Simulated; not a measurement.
CSO: the effect of functional

Crystal: CSO.

```
S O C
1.0
     2.63494   -3.67560    0.00000
     2.63494    3.67560    0.00000
    -0.94324    0.00000    4.19612
S O C
1 1 1
Direct
  0.31168 0.31168 0.99850
  0.78374 0.78374 0.43643
  0.58039 0.58039 0.24835
```

The cell comes from a database or a generator and needn't be the stable form of this composition.

The cell isn't the ideal one: volume scaled by 1.04.

Alike in all runs:

| Property | Result |
| --- | --- |
| Program | unnamed code |
| Task | single point |
| Potentials or basis | all-electron LAPW, scalar-relativistic |
| Basis error allowed | 0.002 eV/atom |
| k mesh | 7 × 7 × 7 |
| Occupations | fermi-dirac, width 0.05 eV |
| Spin | no spin polarisation |

Problem. One run gave: gap on the mesh 4.81 eV; pressure -2.8 GPa; largest force 2.35 eV/Å. Which functional did it use?
A. PBEsol
B. LDA
C. r2SCAN

Solution. A.

```tsv
functional	cutoff	gap on the mesh (eV)	pressure (GPa)	largest force (eV/Å)
LDA	769 eV (chosen from the basis error)	4.69	-4.3	2.81
PBEsol	766 eV (chosen from the basis error)	4.81	-2.8	2.35
r2SCAN	766 eV (chosen from the basis error)	5.26	-3.9	3.09
```

Caveats: an odd mesh through Γ misses points on the zone boundary, where band edges often lie; forces of over 1 eV/Å show positions far from the minimum, so gaps and moduli don't describe the material at rest.

Wall-clock times with 3 atoms in the input: r2SCAN single point, 2.3 min on 2 threads of Arm Neoverse V2; PBEsol single point, 2.4 min on 2 threads of Arm Neoverse V1; LDA single point, 2.5 min on 2 threads of Arm Neoverse V2. Each time covers all that its run computed. The hosts were shared with other jobs. The program was a development build.
